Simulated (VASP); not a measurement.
# TlCl (Pm-3m) in VASP: vibrations by perturbation theory with PBE

Aim: the vibrations by perturbation theory of TlCl with PBE.

Program: VASP 6.6.1. These are calculated values, not measurements. Logs are shortened: lines on timing, memory, paths and dates and some standing lists are left out, and cuts for length are marked.

## (1) The cell of the first run

The structure is cubic, space group Pm-3m (No. 221). Conventional cell: a = 3.897 Å, b = 3.897 Å, c = 3.897 Å, α = 90.00°, β = 90.00°, γ = 90.00°. Tl (site symmetry m-3m) has 8 Cl at 3.37 Å and 6 Tl at 3.90 Å within 4.4 Å. Cl (site symmetry m-3m) has 8 Tl at 3.37 Å and 6 Cl at 3.90 Å within 4.4 Å.

## (2) Vibrations by perturbation theory, PBE

INCAR

```
SYSTEM = TlCl
PREC = Accurate
ENCUT = 500
EDIFF = 1E-8
ISMEAR = 0
SIGMA = 0.01
LREAL = .False.
LASPH = .True.
NELM = 120
ALGO = Normal
ISIF = 2
LWAVE = .False.
LCHARG = .False.
GGA = PE
IBRION = 8
NSW = 1
LEPSILON = .True.
GGA_COMPAT = .False.
```

KPOINTS

```
Automatic mesh
0
Gamma
  6 6 6
  0 0 0
```

POSCAR

```
TlCl
1.0
    3.8966214277      0.0000000000      0.0000000000
    0.0000000000      3.8966214277      0.0000000000
    0.0000000000      0.0000000000      3.8966214277
Tl Cl
1 1
Direct
    0.0000000000      0.0000000000      0.0000000000
    0.5000000000      0.5000000000      0.5000000000
```

Potentials or basis: VASP PAW PBE potentials, release 64 (Tl_d, Cl).

Run with:

```sh
cat potpaw_PBE.64/Tl_d/POTCAR potpaw_PBE.64/Cl/POTCAR > POTCAR
mpirun -np 1 vasp_std > vasp.out
```

OUTCAR:

```text
SYSTEM = TlCl
   PREC = Accurate
   ENCUT = 500
   EDIFF = 1E-8
   ISMEAR = 0
   LREAL = .False.
   LASPH = .True.
   NELM = 120
   ISIF = 2
   GGA = PE
   IBRION = 8
   NSW = 1
   LEPSILON = .True.

 ion  position               nearest neighbor table
   1  0.000  0.000  0.000-   2 3.37   2 3.37   2 3.37   2 3.37   2 3.37   2 3.37   2 3.37   2 3.37

   2  0.500  0.500  0.500-   1 3.37   1 3.37   1 3.37   1 3.37   1 3.37   1 3.37   1 3.37   1 3.37

  LATTYP: Found a simple cubic cell.
 ALAT       =     3.8966214277

  Lattice vectors:

 A1 = (   3.8966214277,   0.0000000000,   0.0000000000)
 A2 = (   0.0000000000,   3.8966214277,   0.0000000000)
 A3 = (   0.0000000000,   0.0000000000,   3.8966214277)

Analysis of symmetry for initial positions (statically):
=====================================================================
 Subroutine PRICEL returns:
 Original cell was already a primitive cell.

 Routine SETGRP: Setting up the symmetry group for a
 simple cubic supercell.

 Subroutine GETGRP returns: Found 48 space group operations
 (whereof 48 operations were pure point group operations)
 out of a pool of 48 trial point group operations.

The static configuration has the point symmetry O_h .

Analysis of symmetry for dynamics (positions and initial velocities):
=====================================================================
 Subroutine PRICEL returns:
 Original cell was already a primitive cell.

 Routine SETGRP: Setting up the symmetry group for a
 simple cubic supercell.

 Subroutine GETGRP returns: Found 48 space group operations
 (whereof 48 operations were pure point group operations)
 out of a pool of 48 trial point group operations.

The dynamic configuration has the point symmetry O_h .

 Subroutine INISYM returns: Found 48 space group operations
 (whereof 48 operations are pure point group operations),
 and found     1 'primitive' translations

----------------------------------------------------------------------------------------

                                     Primitive cell

  volume of cell :      59.1650

  direct lattice vectors                    reciprocal lattice vectors
     3.896621428  0.000000000  0.000000000     0.256632577  0.000000000  0.000000000
     0.000000000  3.896621428  0.000000000     0.000000000  0.256632577  0.000000000
     0.000000000  0.000000000  3.896621428     0.000000000  0.000000000  0.256632577

  length of vectors
     3.896621428  3.896621428  3.896621428     0.256632577  0.256632577  0.256632577

  position of ions in fractional coordinates (direct lattice)
     0.000000000  0.000000000  0.000000000
     0.500000000  0.500000000  0.500000000

  ion indices of the primitive-cell ions
   primitive index   ion index
                 1           1
                 2           2

----------------------------------------------------------------------------------------

 KPOINTS: Automatic mesh

Automatic generation of k-mesh.
 Grid dimensions read from file:
 generate k-points for:    6    6    6

 Generating k-lattice:

  Cartesian coordinates                     Fractional coordinates (reciprocal lattice)
     0.042772096  0.000000000  0.000000000     0.166666667  0.000000000  0.000000000
     0.000000000  0.042772096  0.000000000     0.000000000  0.166666667  0.000000000
     0.000000000  0.000000000  0.042772096     0.000000000  0.000000000  0.166666667

  Length of vectors
     0.042772096  0.042772096  0.042772096

  Shift w.r.t. Gamma in fractional coordinates (k-lattice)
     0.000000000  0.000000000  0.000000000

 Subroutine IBZKPT returns following result:
 ===========================================

 Found     20 irreducible k-points:

[... 439 lines left out ...]
  energy-cutoff  :      500.00
  volume of cell :       59.16
      direct lattice vectors                 reciprocal lattice vectors
     3.896621428  0.000000000  0.000000000     0.256632577  0.000000000  0.000000000
     0.000000000  3.896621428  0.000000000     0.000000000  0.256632577  0.000000000
     0.000000000  0.000000000  3.896621428     0.000000000  0.000000000  0.256632577

 POSITION                                       TOTAL-FORCE (eV/Angst)
 -----------------------------------------------------------------------------------
      0.00000      0.00000      0.00000         0.000000      0.000000      0.000000
      1.94831      1.94831      1.94831         0.000000      0.000000      0.000000
 -----------------------------------------------------------------------------------
    total drift:                                0.000000      0.000000      0.000000

  FREE ENERGIE OF THE ION-ELECTRON SYSTEM (eV)
  ---------------------------------------------------
  free  energy   TOTEN  =        -6.0154321899 eV

  energy  without entropy=       -6.0154321899  energy(sigma->0) =       -6.01543219

 HEAD OF MICROSCOPIC STATIC DIELECTRIC TENSOR (INDEPENDENT PARTICLE, excluding Hartree and local field effects)
 ------------------------------------------------------
           5.599201     0.000000     0.000000
           0.000000     5.599201     0.000000
          -0.000000     0.000000     5.599201
 ------------------------------------------------------

 Free energy of the ion-electron system (eV)
  ---------------------------------------------------
  ---------------------------------------------------
  free energy    TOTEN  =        -0.74442638 eV

  energy without entropy =       -0.74442638

------------------------ aborting loop because EDIFF is reached ----------------------------------------

--------------------------------------- Ionic step        2  -------------------------------------------

------------------------ aborting loop because EDIFF is reached ----------------------------------------

--------------------------------------- Ionic step        3  -------------------------------------------

------------------------ aborting loop because EDIFF is reached ----------------------------------------

 PIEZOELECTRIC TENSOR FIELD DIRECTION 3  (e Angst)
 -----------------------------------------------------------------------------
    -0.00248  0.00000 -0.00000           ( -0.00001  0.00000  0.00000)
     0.00000 -0.00248  0.00000           (  0.00000 -0.00001 -0.00000)
     0.00000 -0.00000  0.00532           (  0.00000 -0.00000 -0.00002)

 PIEZOELECTRIC TENSOR FIELD DIRECTION 3  (C/m^2)
 -----------------------------------------------------------------------------
    -0.00067  0.00000 -0.00000
     0.00000 -0.00067  0.00000
     0.00000 -0.00000  0.00144

--------------------------------------- Ionic step        4  -------------------------------------------

------------------------ aborting loop because EDIFF is reached ----------------------------------------

[... ionic steps 5 to 6 ...]

--------------------------------------- Ionic step        7  -------------------------------------------

 Free energy of the ion-electron system (eV)
  ---------------------------------------------------
  ---------------------------------------------------
  free energy    TOTEN  =        -0.19650658 eV

  energy without entropy =       -0.19650658

------------------------ aborting loop because EDIFF is reached ----------------------------------------

 INTERNAL STRAIN TENSOR  FOR ION    2  DIRECTION 1   (eV/Angst):
 -----------------------------------------------------------------------------
    -0.00751 -0.00000  0.00000
     0.00000  0.00936 -0.00000
    -0.00000 -0.00000  0.00936

 MACROSCOPIC STATIC DIELECTRIC TENSOR (including local field effects in DFT)
 ------------------------------------------------------
           5.115940     0.000000     0.000000
          -0.000000     5.115940     0.000000
           0.000000     0.000000     5.115940
 ------------------------------------------------------

 PIEZOELECTRIC TENSOR (including local field effects)  for field in x, y, z        (e  Angst)
          XX          YY          ZZ          XY          YZ          ZX
  --------------------------------------------------------------------------------
  x     0.00000     0.00000     0.00000     0.00000     0.00000     0.00000
  y     0.00000     0.00000     0.00000     0.00000     0.00000     0.00000
  z     0.00000     0.00000     0.00000     0.00000     0.00000     0.00000

 PIEZOELECTRIC TENSOR (including local field effects)  for field in x, y, z        (C/m^2)
          XX          YY          ZZ          XY          YZ          ZX
  --------------------------------------------------------------------------------
  x     0.00000     0.00000     0.00000     0.00000     0.00000     0.00000
  y     0.00000     0.00000     0.00000     0.00000     0.00000     0.00000
  z     0.00000     0.00000     0.00000     0.00000     0.00000     0.00000

 BORN EFFECTIVE CHARGES (including local field effects) (in |e|, cummulative output)
 ---------------------------------------------------------------------------------
 ion    1
    1     1.98496    -0.00000    -0.00000
    2    -0.00000     1.98496     0.00000
    3    -0.00000    -0.00000     1.98496
 ion    2
    1    -1.98496     0.00000     0.00000
    2     0.00000    -1.98496     0.00000
    3     0.00000     0.00000    -1.98496

 INTERNAL STRAIN TENSOR FOR ION    2 for displacements in x,y,z  (eV/Angst):
          X           Y           Z          XY          YZ          ZX
  --------------------------------------------------------------------------------
  x     0.00000     0.00000     0.00000     0.00000     0.00000     0.00000
  y     0.00000     0.00000     0.00000     0.00000     0.00000     0.00000
  z     0.00000     0.00000     0.00000     0.00000     0.00000     0.00000

 SECOND DERIVATIVES (NOT SYMMETRIZED)
 ------------------------------------
               1X          1Y          1Z          2X          2Y          2Z
  1X    -0.048108   -0.000000    0.000000    0.048108    0.000000   -0.000000
  1Y    -0.000000   -0.048108   -0.000000    0.000000    0.048108    0.000000
  1Z    -0.000000   -0.000000   -0.048108    0.000000    0.000000    0.048108
  2X     0.044791   -0.000000    0.000000   -0.044791    0.000000   -0.000000
  2Y     0.000000    0.044791   -0.000000   -0.000000   -0.044791    0.000000
  2Z    -0.000000   -0.000000    0.044791    0.000000    0.000000   -0.044791

 Eigenvectors and eigenvalues of the dynamical matrix
 ----------------------------------------------------

   1 f  =    0.605278 THz     3.803076 2PiTHz   20.189914 cm-1     2.503229 meV
             X         Y         Z           dx          dy          dz
      0.000000  0.000000  0.000000     0.280327   -0.280327   -0.000000
      1.948311  1.948311  1.948311    -0.649166    0.649166   -0.000000
[... 21 lines left out ...]
   6 f/i=    0.007866 THz     0.049424 2PiTHz    0.262386 cm-1     0.032532 meV
             X         Y         Z           dx          dy          dz
      0.000000  0.000000  0.000000     0.000875    0.171567    0.901886
      1.948311  1.948311  1.948311     0.000378    0.074087    0.389458

--------------------------------------------------------------------------------------------------------

 MACROSCOPIC STATIC DIELECTRIC TENSOR IONIC CONTRIBUTION
 ------------------------------------------------------
         259.269080    -0.000000     0.000000
          -0.000000   259.269080    -0.000000
           0.000000    -0.000000   259.269080
 ------------------------------------------------------

 ELASTIC MODULI CONTR FROM IONIC RELAXATION (kBar)
 Direction    XX          YY          ZZ          XY          YZ          ZX
 --------------------------------------------------------------------------------
 XX           0.0000      0.0000      0.0000      0.0000      0.0000      0.0000
 YY           0.0000      0.0000      0.0000      0.0000      0.0000      0.0000
 ZZ           0.0000      0.0000      0.0000      0.0000      0.0000      0.0000
 XY           0.0000      0.0000      0.0000      0.0000      0.0000      0.0000
 YZ           0.0000      0.0000      0.0000      0.0000      0.0000      0.0000
 ZX           0.0000      0.0000      0.0000      0.0000      0.0000      0.0000
 --------------------------------------------------------------------------------

 PIEZOELECTRIC TENSOR IONIC CONTR  for field in x, y, z        (C/m^2)
          XX          YY          ZZ          XY          YZ          ZX
  --------------------------------------------------------------------------------
  x     0.00000     0.00000     0.00000     0.00000     0.00000     0.00000
  y     0.00000     0.00000     0.00000     0.00000     0.00000     0.00000
  z     0.00000     0.00000     0.00000     0.00000     0.00000     0.00000
```

It took 2 min on 1 thread of AMD EPYC 9R45 (Zen 5), shared host; peak memory 0.2 GiB.

Results:

| Property | Result |
| --- | --- |
| Electronic dielectric tensor (diagonal) | 5.12 |
| Born charges (mean of the diagonal) | Tl +1.98; Cl -1.98 e |
| Highest phonon frequency at Γ, LO-TO splitting left out | 20 cm⁻¹ |

Phonon frequencies in cm⁻¹ (negative: imaginary):
| q point | frequencies |
| --- | --- |
| (0.000, 0.000, 0.000) | 0 0 0 20 20 20 |

Electronic dielectric tensor:
```
5.12 0.00 0.00
0.00 5.12 0.00
0.00 0.00 5.12
```

Born effective charge tensors (e):
atom 1, Tl
```
1.98 0.00 0.00
0.00 1.98 0.00
0.00 0.00 1.98
```
atom 2, Cl
```
-1.98  0.00  0.00
 0.00 -1.98  0.00
 0.00  0.00 -1.98
```

Caveat: spin-orbit coupling is left out, which moves the levels of the heavy elements.
